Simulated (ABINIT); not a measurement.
# InTe (Pm-3m) in ABINIT: settings compared, part 2 of 2

ABINIT 10.8.3 (patched build). Earlier steps stand in the parts before.

## Step 3: Equation of state, PBEsol

The input, run.abi:

```
# Datasets: one volume each
ndtset 7
getwfk -1
scalecart1 3*0.9795861087
scalecart2 3*0.9864848297
scalecart3 3*0.9932883884
scalecart4 3*1.0000000000
scalecart5 3*1.0066227096
scalecart6 3*1.0131594038
scalecart7 3*1.0196128224

# Pseudopotentials
pp_dirpath "./"
pseudos "Te.GGA_PBE-JTH.xml, In.GGA_PBE-JTH.xml"

# Structure
acell 3.882356 3.882356 3.882356 Angstrom
rprim
     1.0000000000     0.0000000000     0.0000000000
     0.0000000000     1.0000000000     0.0000000000
     0.0000000000     0.0000000000     1.0000000000
ntypat 2
znucl 52 49
natom 2
typat 1 2
xred
     0.5000000000     0.5000000000     0.5000000000
     0.0000000000     0.0000000000     0.0000000000

# Plane-wave basis
ecut 22.0
pawecutdg 44.0
pawxcdev 0

# k points
kptopt 1
ngkpt 7 7 7
nshiftk 1
shiftk 0.0 0.0 0.0

# Exchange and correlation
ixc -116133

# Bands and occupations
nband 14
occopt 3
tsmear 0.05 eV

# SCF cycle
nstep 100
tolvrs 1.0e-9

# Output
iomode 3
prtwf 1
prtden 0
prteig 0
prtebands 0
enunit 1
```

Potentials or basis: JTH PAW PBE v2.0.

Command:

```console
> abinit run.abi > log 2>&1
```

run.abo:

```text
.Version 10.8.3 of ABINIT
 DATASET    1 : space group Pm -3 m (#221); Bravais cP (primitive cubic)
================================================================================
 Values of the parameters that define the memory need for DATASET  1.
     intxc =       0    ionmov =       0      iscf =      17    lmnmax =      18
     lnmax =       6     mgfft =      32  mpssoang =       3    mqgrid =    3001
     natom =       2  nloc_mem =       2    nspden =       1   nspinor =       1
    nsppol =       1      nsym =      48    n1xccc =       1    ntypat =       2
    occopt =       3   xclevel =       2
       mpw =        1841          nfft =       32768          nkpt =          20
 PAW method is used; the additional fine FFT grid is defined by:
   mgfftf=        45    nfftf =     91125
================================================================================
================================================================================
[... 71 lines left out ...]
 DATASET    7 : space group Pm -3 m (#221); Bravais cP (primitive cubic)
================================================================================
 Values of the parameters that define the memory need for DATASET  7.
     intxc =       0    ionmov =       0      iscf =      17    lmnmax =      18
     lnmax =       6     mgfft =      32  mpssoang =       3    mqgrid =    3001
     natom =       2  nloc_mem =       2    nspden =       1   nspinor =       1
    nsppol =       1      nsym =      48    n1xccc =       1    ntypat =       2
    occopt =       3   xclevel =       2
       mpw =        2078          nfft =       32768          nkpt =          20
 PAW method is used; the additional fine FFT grid is defined by:
   mgfftf=        48    nfftf =    110592
================================================================================
================================================================================

--------------------------------------------------------------------------------
------------- Echo of variables that govern the present computation ------------
--------------------------------------------------------------------------------
 -outvars: echo values of preprocessed input variables --------
            acell      7.3365895633E+00  7.3365895633E+00  7.3365895633E+00 Bohr
              amu      1.27600000E+02  1.14820000E+02
             ecut      2.20000000E+01 Hartree
           enunit           1
           getwfk          -1
              ixc     -116133
           jdtset        1    2    3    4    5    6    7
         kptrlatt        7    0    0      0    7    0      0    0    7
          kptrlen1     5.03077485E+01
          kptrlen2     5.06620401E+01
          kptrlen3     5.10114446E+01
          kptrlen4     5.13561269E+01
          kptrlen5     5.16962437E+01
          kptrlen6     5.20319430E+01
          kptrlen7     5.23633655E+01
            natom           2
            nband          14
           ndtset           7
            ngfft          32      32      32
          ngfftdg1         45      45      45
          ngfftdg2         45      45      45
          ngfftdg3         45      45      45
          ngfftdg4         45      45      45
          ngfftdg5         48      48      48
          ngfftdg6         48      48      48
          ngfftdg7         48      48      48
             nkpt          20
            nstep         100
             nsym          48
           ntypat           2
           occopt           3
        pawecutdg      4.40000000E+01 Hartree
         pawxcdev           0
[... 37 lines left out ...]
           xangst5     1.9540338582E+00  1.9540338582E+00  1.9540338582E+00
                       0.0000000000E+00  0.0000000000E+00  0.0000000000E+00
           xangst6     1.9667227451E+00  1.9667227451E+00  1.9667227451E+00
                       0.0000000000E+00  0.0000000000E+00  0.0000000000E+00
           xangst7     1.9792499794E+00  1.9792499794E+00  1.9792499794E+00
                       0.0000000000E+00  0.0000000000E+00  0.0000000000E+00
            xcart1     3.5934106107E+00  3.5934106107E+00  3.5934106107E+00
                       0.0000000000E+00  0.0000000000E+00  0.0000000000E+00
            xcart2     3.6187171530E+00  3.6187171530E+00  3.6187171530E+00
                       0.0000000000E+00  0.0000000000E+00  0.0000000000E+00
            xcart3     3.6436746118E+00  3.6436746118E+00  3.6436746118E+00
                       0.0000000000E+00  0.0000000000E+00  0.0000000000E+00
            xcart4     3.6682947816E+00  3.6682947816E+00  3.6682947816E+00
                       0.0000000000E+00  0.0000000000E+00  0.0000000000E+00
            xcart5     3.6925888327E+00  3.6925888327E+00  3.6925888327E+00
                       0.0000000000E+00  0.0000000000E+00  0.0000000000E+00
            xcart6     3.7165673539E+00  3.7165673539E+00  3.7165673539E+00
                       0.0000000000E+00  0.0000000000E+00  0.0000000000E+00
            xcart7     3.7402403957E+00  3.7402403957E+00  3.7402403957E+00
                       0.0000000000E+00  0.0000000000E+00  0.0000000000E+00
             xred      5.0000000000E-01  5.0000000000E-01  5.0000000000E-01
                       0.0000000000E+00  0.0000000000E+00  0.0000000000E+00
            znucl       52.00000   49.00000

================================================================================

 chkinp: Checking input parameters for consistency, jdtset=   1.

 chkinp: Checking input parameters for consistency, jdtset=   2.
[... 36 lines left out ...]
 getcut: wavevector=  0.0000  0.0000  0.0000  ngfft=  45  45  45
         ecut(hartree)=     44.000   => boxcut(ratio)=   2.05033

--- Pseudopotential description ------------------------------------------------
- pspini: atom type   1  psp file is ./Te.GGA_PBE-JTH.xml
 Pseudopotential format is: paw10
 basis_size (lnmax)=  4 (lmn_size=  8), orbitals=   0   0   1   1
 Spheres core radius: rc_sph= 2.31107438
 Shapefunction is SIN type: shapef(r)=[sin(pi*r/rshp)/(pi*r/rshp)]**2
 Radius for shape functions =  2.10488624
 Compensation charge density is not taken into account in XC energy/potential

- pspini: atom type   2  psp file is ./In.GGA_PBE-JTH.xml
 Pseudopotential format is: paw10
 basis_size (lnmax)=  6 (lmn_size= 18), orbitals=   0   0   1   1   2   2
 Spheres core radius: rc_sph= 2.50644782
 Shapefunction is BESSEL type: shapef(r,l)=aa(1,l)*jl(q(1,l)*r)+aa(2,l)*jl(q(2,l)*r)
 Radius for shape functions =  1.40569481
 Compensation charge density is not taken into account in XC energy/potential

   2.58042277E+03                                ecore*ucvol(ha*bohr**3)
--------------------------------------------------------------------------------

[... 1188 lines left out ...]
-Cartesian components of stress tensor (GPa)         [Pressure= -4.3360E+00 GPa]
- sigma(1 1)=  4.33599002E+00  sigma(3 2)=  0.00000000E+00
- sigma(2 2)=  4.33599002E+00  sigma(3 1)=  0.00000000E+00
- sigma(3 3)=  4.33599002E+00  sigma(2 1)=  0.00000000E+00

== END DATASET(S) ==============================================================
================================================================================

 -outvars: echo values of variables after computation  --------
            acell      7.3365895633E+00  7.3365895633E+00  7.3365895633E+00 Bohr
           etotal1    -6.6384527855E+01
           etotal2    -6.6384245161E+01
           etotal3    -6.6383799936E+01
           etotal4    -6.6383188076E+01
           etotal5    -6.6382419305E+01
           etotal6    -6.6381466565E+01
           etotal7    -6.6380373968E+01
            fcart1    -0.0000000000E+00 -0.0000000000E+00 -0.0000000000E+00
                      -0.0000000000E+00 -0.0000000000E+00 -0.0000000000E+00
            fcart2    -0.0000000000E+00 -0.0000000000E+00 -0.0000000000E+00
                      -0.0000000000E+00 -0.0000000000E+00 -0.0000000000E+00
            fcart3    -0.0000000000E+00 -0.0000000000E+00 -0.0000000000E+00
                      -0.0000000000E+00 -0.0000000000E+00 -0.0000000000E+00
            fcart4    -0.0000000000E+00 -0.0000000000E+00 -0.0000000000E+00
                      -0.0000000000E+00 -0.0000000000E+00 -0.0000000000E+00
            fcart5    -0.0000000000E+00 -0.0000000000E+00 -0.0000000000E+00
                      -0.0000000000E+00 -0.0000000000E+00 -0.0000000000E+00
[... 38 lines left out ...]
                       0.0000000000E+00  0.0000000000E+00  0.0000000000E+00
           xangst1     1.9015510033E+00  1.9015510033E+00  1.9015510033E+00
                       0.0000000000E+00  0.0000000000E+00  0.0000000000E+00
           xangst2     1.9149426487E+00  1.9149426487E+00  1.9149426487E+00
                       0.0000000000E+00  0.0000000000E+00  0.0000000000E+00
           xangst3     1.9281495672E+00  1.9281495672E+00  1.9281495672E+00
                       0.0000000000E+00  0.0000000000E+00  0.0000000000E+00
           xangst4     1.9411780000E+00  1.9411780000E+00  1.9411780000E+00
                       0.0000000000E+00  0.0000000000E+00  0.0000000000E+00
           xangst5     1.9540338582E+00  1.9540338582E+00  1.9540338582E+00
                       0.0000000000E+00  0.0000000000E+00  0.0000000000E+00
           xangst6     1.9667227451E+00  1.9667227451E+00  1.9667227451E+00
                       0.0000000000E+00  0.0000000000E+00  0.0000000000E+00
           xangst7     1.9792499794E+00  1.9792499794E+00  1.9792499794E+00
                       0.0000000000E+00  0.0000000000E+00  0.0000000000E+00
             xred      5.0000000000E-01  5.0000000000E-01  5.0000000000E-01
                       0.0000000000E+00  0.0000000000E+00  0.0000000000E+00
 Calculation completed.
```

Results:

- Equilibrium volume: 26.75 Å³/atom (rough: see the caveat)
- Bulk modulus: 26 GPa (rough)

Energy against volume, from the lowest point:
| volume (Å³/atom) | energy (meV/atom) |
| --- | --- |
| 27.503 | 0.00 |
| 28.088 | 3.85 |
| 28.674 | 9.90 |
| 29.259 | 18.23 |
| 29.844 | 28.69 |
| 30.429 | 41.65 |
| 31.014 | 56.52 |

Caveat: pressures at fixed basis lie under the slope of the energies; the fit is doubtful: noisy points or a state that changes with volume; the minimum lies near or beyond the end of the volumes run; the PAW data sets were made with another functional, which shifts forces and pressure a little. The run has no spin-orbit coupling, so splittings on Te are missing.
